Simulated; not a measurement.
## Ti10SeO19: frames of a relaxation, Se_O, charge +0, atoms relaxed at the host's cell

All numbers are calculated (PBE, no spin polarisation, no spin-orbit coupling; PAW set soft_2, 420 eV, k-mesh 2×2×2 shifted by half a step), not measured.

Positions in Å and forces in eV/Å; free energies count from the last frame.

```
30
Lattice="-1.900 -5.699 4.849 -5.699 1.900 -4.849 5.699 -1.900 -4.849" Properties=species:S:1:pos:R:3:forces:R:3 pbc="T T T" step=1 dE=6.256eV
Ti   -1.900   -1.900   -4.849   13.109    0.028    3.069
Ti    0.000    0.000    0.000    0.000    0.000   -0.015
Ti    1.900   -1.900   -4.849   -0.323   -0.307    0.052
Ti   -3.799   -3.799    0.000    0.323    0.307    0.052
Ti    0.000   -3.799    0.000  -13.109   -0.028    3.069
Ti    1.900   -3.799   -2.424    0.000    0.000  -10.575
Ti   -1.900    0.000   -2.424    0.032    0.010    0.054
Ti    0.000   -1.900   -7.273    0.017   -0.025    0.324
Ti    0.000   -5.699    2.424   -0.032   -0.010    0.054
Ti   -1.900   -3.799   -2.424   -0.017    0.025    0.324
Se    1.900   -3.799   -0.422    0.000    0.000    6.337
O     3.799   -1.900   -5.271    0.088    0.063   -0.015
O     0.000   -1.900   -5.271    0.847    0.018   -0.378
O    -5.699   -3.799   -0.422   -0.088   -0.063   -0.015
O    -1.900   -3.799   -0.422   -0.847   -0.018   -0.378
O    -1.900   -1.900   -2.846    0.001   -0.007    0.155
O    -1.900   -5.699   -2.846    0.000    0.000   -0.044
O     1.900   -1.900   -2.846    0.004    0.262   -0.013
O     1.900   -5.699   -2.846   -0.004   -0.262   -0.013
O    -5.699   -1.900   -2.846   -0.001    0.007    0.155
O     1.900   -3.799   -4.427    0.000    0.000   -0.629
O    -1.900    0.000   -4.427   -0.034    0.116    0.020
O     0.000   -1.900    0.422    0.019    0.207   -0.023
O     0.000   -5.699    0.422    0.034   -0.116    0.020
O    -1.900   -3.799   -4.427   -0.019   -0.207   -0.023
O     3.799   -3.799   -2.002    0.663    0.002   -0.658
O    -1.900   -5.699    2.846    0.000    0.000    0.025
O    -3.799    0.000   -2.002    0.075    0.008   -0.138
O    -3.799   -3.799   -2.002   -0.075   -0.008   -0.138
O     0.000   -3.799   -2.002   -0.663   -0.002   -0.658
```

```
30
Lattice="-1.900 -5.699 4.849 -5.699 1.900 -4.849 5.699 -1.900 -4.849" Properties=species:S:1:pos:R:3:forces:R:3 pbc="T T T" step=4 dE=0.204eV
Ti   -1.520   -1.901   -4.708   -0.102    0.132    0.204
Ti    0.000    0.000    0.011    0.000    0.000   -0.106
Ti    1.995   -1.884   -4.874    0.288   -0.217    0.059
Ti   -3.894   -3.815   -0.025   -0.288    0.217    0.059
Ti   -0.379   -3.798    0.141    0.102   -0.132    0.204
Ti    1.900   -3.799   -2.504    0.000    0.000    0.293
Ti   -1.871    0.037   -2.453   -0.270   -0.001   -0.097
Ti   -0.012   -1.881   -7.309   -0.351   -0.015   -0.125
Ti   -0.028   -5.736    2.396    0.270    0.001   -0.097
Ti   -1.887   -3.817   -2.461    0.351    0.015   -0.125
Se    1.900   -3.799   -0.104    0.000    0.000    0.000
O     3.834   -1.824   -5.288   -0.205    0.375    0.099
O     0.170   -1.928   -5.341   -0.080   -0.105   -0.182
O    -5.734   -3.875   -0.440    0.205   -0.375    0.099
O    -2.069   -3.771   -0.492    0.080    0.105   -0.182
O    -1.753   -1.881   -2.791    0.006   -0.174   -0.161
O    -1.900   -5.699   -2.841    0.000    0.000   -0.011
O     1.944   -1.918   -2.905   -0.089    0.105   -0.055
O     1.855   -5.680   -2.905    0.089   -0.105   -0.055
O    -5.845   -1.918   -2.791   -0.006    0.174   -0.161
O     1.900   -3.799   -4.517    0.000    0.000   -0.127
O    -1.693    0.009   -4.415    0.020    0.226   -0.027
O    -0.207   -1.872    0.435    0.021    0.023    0.026
O    -0.206   -5.707    0.433   -0.020   -0.226   -0.027
O    -1.693   -3.827   -4.414   -0.021   -0.023    0.026
O     3.844   -3.782   -1.985    0.129    0.020    0.104
O    -1.900   -5.699    2.838    0.000    0.000    0.358
O    -3.757    0.010   -2.084    0.307   -0.138   -0.048
O    -3.842   -3.809   -2.084   -0.307    0.138   -0.048
O    -0.044   -3.816   -1.985   -0.129   -0.020    0.104
```

```
30
Lattice="-1.900 -5.699 4.849 -5.699 1.900 -4.849 5.699 -1.900 -4.849" Properties=species:S:1:pos:R:3:forces:R:3 pbc="T T T" step=9 dE=0.000eV
Ti   -1.493   -1.835   -4.685    0.005    0.002    0.015
Ti    0.000    0.000   -0.011    0.000    0.000    0.014
Ti    1.995   -1.927   -4.893   -0.004    0.003    0.011
Ti   -3.894   -3.771   -0.044    0.004   -0.003    0.011
Ti   -0.407   -3.864    0.164   -0.005   -0.002    0.015
Ti    1.900   -3.799   -2.443    0.000    0.000   -0.005
Ti   -1.893    0.068   -2.445    0.002    0.006    0.000
Ti   -0.088   -1.876   -7.347   -0.004    0.000    0.004
Ti   -0.006   -5.767    2.404   -0.002   -0.006    0.000
Ti   -1.812   -3.822   -2.498    0.004    0.000    0.004
Se    1.900   -3.799   -0.038    0.000    0.000   -0.002
O     3.807   -1.674   -5.262    0.000   -0.001   -0.003
O     0.165   -2.006   -5.401   -0.003    0.002    0.000
O    -5.707   -4.025   -0.413    0.000    0.001   -0.003
O    -2.064   -3.693   -0.553    0.003   -0.002    0.000
O    -1.675   -1.872   -2.806   -0.005    0.009   -0.005
O    -1.900   -5.699   -2.817    0.000    0.000   -0.007
O     1.896   -1.935   -2.908    0.003    0.004   -0.002
O     1.903   -5.663   -2.908   -0.003   -0.004   -0.002
O    -5.923   -1.927   -2.806    0.005   -0.009   -0.005
O     1.900   -3.799   -4.519    0.000    0.000    0.001
O    -1.624    0.048   -4.415    0.009   -0.004   -0.010
O    -0.259   -1.870    0.425    0.001    0.001   -0.003
O    -0.275   -5.747    0.434   -0.009    0.004   -0.010
O    -1.641   -3.829   -4.424   -0.001   -0.001   -0.003
O     3.822   -3.731   -1.970    0.000   -0.001   -0.006
O    -1.900   -5.699    2.915    0.000    0.000   -0.001
O    -3.722   -0.055   -2.113    0.006    0.000   -0.001
O    -3.877   -3.744   -2.113   -0.006    0.000   -0.001
O    -0.023   -3.868   -1.970    0.000    0.001   -0.006
```

Timing: 4 timed runs behind this (inputs of 6 to 30 atoms) took 1.6 to 54 s of wall time each, on 8 threads of Arm Neoverse V2. Of these: PBE single point (30 atoms), 1.6 s; PBE cell relaxation (6 atoms), 11 s; PBE relaxation (30 atoms), 54 s. Launch command: `dft run input.yaml --threads 8 --pin off --max-ram 16384MiB --backend cpu --events-out ev --progress --plain --runs-dir out`. The times give a sense of scale, and aren't a controlled comparison. The machines were shared, so the times are rough. The program was a development build.
